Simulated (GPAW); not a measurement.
Runs of GPAW 26.7.0 on Ni. The structure is cubic, space group Fm-3m (No. 225). Conventional cell: a = 3.475 Å, b = 3.475 Å, c = 3.475 Å, α = 90.00°, β = 90.00°, γ = 90.00°. Ni (site symmetry m-3m) is surrounded by 12 Ni at 2.46 Å. 

```tsv
task	level	potentials or basis	cell	smearing	band path	band points	optimizer	fmax	max steps	gap on the mesh (eV)	pressure (GPa)	moment (μB)	relaxed volume (Å³/atom)
band structure	PBE	GPAW PAW data sets (gpaw-data 1.2.1), pw	as given	fermi-dirac 0.05 eV	GXWKGLUWLK,UX	100	-	-	-	-	(a)	0.63	-
relaxation of cell and atoms	PBE+D3(BJ)	GPAW PAW data sets (gpaw-data 1.2.1), pw	relaxed	fermi-dirac 0.05 eV	-	-	FIRE	0.02 eV/Å	40	none	-0.2	0.63	10.64
relaxation of cell and atoms	PBE	GPAW PAW data sets (gpaw-data 1.2.1), pw	relaxed	fermi-dirac 0.05 eV	-	-	LBFGS	0.01 eV/Å	100	none	0.0	0.64	10.98
single point	PBE	GPAW PAW data sets (gpaw-data 1.2.1), pw	as given	gaussian 0.026 eV	-	-	-	-	-	none	10.5	0.64	-
band structure	PBEsol	PAW data sets generated in the run's folder for this functional, pw	as given	fermi-dirac 0.05 eV	GXWKGLUWLK,UX	60	-	-	-	-	(c)	0.63	-
relaxation of cell and atoms	RPBE+D3(BJ)	the program's PAW data sets (release 1.2.1) made for this functional, pw	relaxed	fermi-dirac 0.05 eV	-	-	LBFGS	0.05 eV/Å	40	none	0.7	0.63	-
single point	PBE	GPAW PAW data sets (gpaw-data 1.2.1), pw	as given	gaussian 0.011 eV	-	-	-	-	-	none	10.5	0.64	-
relaxation of cell and atoms	PBEsol	PAW data sets generated in the run's folder for this functional, pw	relaxed	fermi-dirac 0.05 eV	-	-	FIRE	0.02 eV/Å	100	none	-0.1	0.63	10.53
relaxation of cell and atoms	PBEsol+D4	PAW data sets generated in the run's folder for this functional, pw	relaxed	fermi-dirac 0.05 eV	-	-	BFGS	0.05 eV/Å	60	none	0.0	0.63	10.36
band structure	RPBE	the program's PAW data sets (release 1.2.1) made for this functional, pw	as given	fermi-dirac 0.05 eV	GXWKGLUWLK,UX	60	-	-	-	-	(b)	0.63	-
relaxation of cell and atoms	LDA	the program's PAW data sets (release 1.2.1) made for this functional, pw	relaxed to -1 GPa	fermi-dirac 0.05 eV	-	-	BFGS	0.05 eV/Å	40	none	-0.9	0.62	-
relaxation of cell and atoms	RPBE	the program's PAW data sets (release 1.2.1) made for this functional, pw	relaxed to 1 GPa	fermi-dirac 0.05 eV	-	-	BFGS	0.05 eV/Å	100	none	1.5	0.64	-
```

Alike in all rows: spin collinear, ferromagnetic start; k mesh 13 × 13 × 13; cutoff (eV) 600.

Question: Estimate the missing entries.

Answer: (a) 10.6; (b) 17.1; (c) 0.6.

Caveats: the stock nickel data set gives pressures a few GPa off other programs; each step starts from the last one's moments, so a moment once lost doesn't come back (some runs); the real-space grid changes only in steps as the cell moves (some runs); pairwise dispersion overbinds metals, which lowers pressure and volume (some runs); so large a pressure means that the cell lies far from this level's equilibrium, or that cutoff or potentials fall short (some runs).

A gap of «none» marks a metal or a gap under the smearing width.

Cost: 12 timed runs behind this took 18 to 80 s of wall time each (median 47 s), on one thread of Arm Neoverse V2. Among them: PBE single point (2 runs), 18 s each; PBEsol band structure, 26 s; PBEsol cell relaxation, 45 s; PBEsol+D4 cell relaxation, 54 s; RPBE cell relaxation, 57 s; PBE+D3(BJ) cell relaxation, 80 s. The times give a sense of scale, and aren't a controlled comparison. The hosts were shared with other jobs, which can slow a run.
